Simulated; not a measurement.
ScCuO2 (started from an entry of an open crystallographic database), relaxed with r2SCAN in a plane-wave code. Space group R-3m (No. 166), trigonal; conventional cell a = 3.216 Å, c = 17.031 Å, 12.71 Å³ an atom. Sc has 6 O at 2.12 Å; Cu has 2 O at 1.82 Å; O has 1 Cu at 1.82 Å and 3 Sc at 2.12 Å.

The axes x, y and z are those of this cell:
```yaml
crystal:
  lattice:
    - [1.60793, 0.92834, 5.67687]
    - [-1.60793, 0.92834, 5.67687]
    - [0.00000, -1.85668, 5.67687]
  atoms:
    - { symbol: Sc, position: [0.50000, 0.50000, 0.50000] }
    - { symbol: Cu, position: [0.00000, 0.00000, 0.00000] }
    - { symbol: O, position: [0.10696, 0.10696, 0.10696] }
    - { symbol: O, position: [0.89304, 0.89304, 0.89304] }
```

Unstrained: The PBE gap is direct at L: 2.226 eV. With r2SCAN the gap is 2.466 eV and direct, at L. With HSE06 the valence top lies at k = (1/6, -1/2, -1/6) and the conduction bottom at L, 3.597 eV higher; the smallest vertical gap, at L, is 3.652 eV. Meshes: PBE 10×10×10, r2SCAN 10×10×10, HSE06 6×6×6. Strains are changes of length per length. After each strain the atoms were relaxed again with r2SCAN within the symmetry that the strain leaves, so tilts or polar shifts that break it weren't tested; points keep the names that they have in the unstrained zone. The values are computed, spin-unpolarised, and not measurements.

(1) Apply uniaxial -2.05 % along z, other directions held. How far does the gap move, against the unstrained cell?

(2) Estimate what isotropic +1.69 % on every length does to the gap.

(3) Apply uniaxial +5.19 % along x, other directions held. How far does the gap move, against the unstrained cell?

(4) Estimate what biaxial +5.45 % in x and y, z held does to the gap.

## Answers

(1) PBE: the gap goes from 2.226 to 2.243 eV (+0.017 eV). r2SCAN: the gap goes from 2.466 to 2.481 eV (+0.015 eV). The r2SCAN energy rises by 6.8 meV an atom.

(2) PBE: the gap goes from 2.226 to 2.234 eV (+0.008 eV). r2SCAN: the gap goes from 2.466 to 2.473 eV (+0.007 eV). The r2SCAN energy rises by 15.1 meV an atom.

(3) PBE: the gap goes from 2.226 to 2.137 eV (-0.089 eV); it turns from direct (L) to indirect (L → L [(1/2, 0, 0)]); the L points, equivalent before, split by 123 meV, and the valence top lies at those like (0, 0, 1/2); the L points, equivalent before, split by 68 meV, and the conduction bottom lies at those like (1/2, 0, 0). r2SCAN: the gap goes from 2.466 to 2.365 eV (-0.101 eV); it turns from direct (L) to indirect (L → L [(1/2, 0, 0)]); the L points, equivalent before, split by 129 meV, and the valence top lies at those like (0, 0, 1/2); the L points, equivalent before, split by 71 meV, and the conduction bottom lies at those like (1/2, 0, 0). The r2SCAN energy rises by 21.8 meV an atom.

(4) PBE: the gap goes from 2.226 to 2.225 eV (-0.001 eV). r2SCAN: the gap goes from 2.466 to 2.449 eV (-0.017 eV); least and direct gap lie within 0.04 eV, so its kind isn't settled. The r2SCAN energy rises by 62.4 meV an atom.

Where an edge lies off the special points, it is a point of the mesh or the k point where a search put PBE's edge or least direct gap, reused for the other functionals, whose own edges may lie a little apart.

Coordinates of k points refer to the reciprocal vectors of the primitive cell of the runs.

Wall times with 4 atoms in the input: PBE single point (5 runs), 2.3 to 5.3 s each; r2SCAN single point (5 runs), 6.8 to 17 s each; HSE06 single point, 80 s. They ran on 4 threads of Arm Neoverse V2. Launch command: `dft run input.yaml --threads 4 --pin off --max-ram 4608MiB --backend cpu --events-out ev --progress --plain --runs-dir out`. Each time covers all that its run computed. The hosts were shared, and the program was a development build.
